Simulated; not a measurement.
**Li3BN2: field gradients at two levels of theory**

Cell: a computed structure from the Materials Project (it need not be an observed phase).

```
Li B N
1.0
     5.09475    0.00000    0.00000
     0.00000    7.01887    0.00000
    -2.60692    0.00000    6.17226
Li B N
12 4 8
Direct
  0.75017 0.51722 0.50179
  0.24983 0.01722 0.99821
  0.24983 0.48278 0.49821
  0.75017 0.98278 0.00179
  0.74841 0.98769 0.62358
  0.25159 0.48769 0.87642
  0.25159 0.01231 0.37642
  0.74841 0.51231 0.12358
  0.25691 0.79115 0.68717
  0.74309 0.29115 0.81283
  0.74309 0.20885 0.31283
  0.25691 0.70885 0.18717
  0.78518 0.67998 0.82385
  0.21482 0.17998 0.67615
  0.21482 0.32002 0.17615
  0.78518 0.82002 0.32385
  0.56487 0.56118 0.78122
  0.43513 0.06118 0.71878
  0.43513 0.43882 0.21878
  0.56487 0.93882 0.28122
  0.00712 0.79632 0.86609
  0.99288 0.29632 0.63391
  0.99288 0.20368 0.13391
  0.00712 0.70368 0.36609
```

Atom numbers follow the list; atoms alike are taken as one site, whose name carries the number of the first.

First run. Method: Kohn–Sham DFT, PBE, plane waves and PAW, scalar-relativistic, 420 eV cutoff, Γ-centred 6×4×5 k-points, Fermi–Dirac smearing 0.02 eV.

| site | atom | V_zz (10²¹ V/m²) | η |
| --- | --- | --- | --- |
| Li1 | 1 | -0.15 | 0.63 |
| Li5 | 5 | 0.18 | 0.28 |
| Li9 | 9 | 0.082 | 0.32 |
| B | 13 | -3.42 | 0.02 |
| N17 | 17 | -0.79 | 0.77 |
| N21 | 21 | -1.11 | 0.89 |

Second run. The same atoms and settings, except that the functional is r2SCAN and the cutoff is 500 eV.

(1) Given the first result, estimate the second.

Results:

(1) 

| site | atom | V_zz | η | change of V_zz |
| --- | --- | --- | --- | --- |
| Li1 | 1 | -0.16 | 0.65 | -0.01 |
| Li5 | 5 | 0.19 | 0.30 | +0.01 |
| Li9 | 9 | 0.085 | 0.35 | 0.00 |
| B | 13 | -3.60 | 0.02 | -0.18 |
| N17 | 17 | -0.72 | 0.94 | +0.07 |
| N21 | 21 | 1.02 | 0.99 | – |

The largest change of V_zz along a kept axis is on B, from -3.42 to -3.60. In per cent, |V_zz| changes by +5 on B, -9 on N (all sites that start above 0.5, bar those whose gradient vanishes or changes sign or whose main axis turns by over 40°). Where |V_zz| stays above 0.1 and the axes keep their order, η moves most on N17, from 0.77 to 0.94. On N21 the largest principal value lies along another axis in the second run, so the two V_zz can't be compared directly.

With these PAW files V_zz is typically within 2 to 3 % of all-electron values, but misses above 10 % occur on Li.
For the first run: The largest force is 0.4 eV/Å, so the atoms aren't at the calculated equilibrium and relaxing them would move these values.

Time and hardware: of two timed runs behind this (inputs of 24 atoms), the shorter needed 26 s of wall time and the longer 52 s, on one thread of Intel Xeon 6975P-C (Granite Rapids). Launch command: `dft run input.yaml --threads 1 --pin off --max-ram 2560MiB --backend cpu --events-out ev --progress --plain --runs-dir out`. The hosts were shared, and the program was a development build.
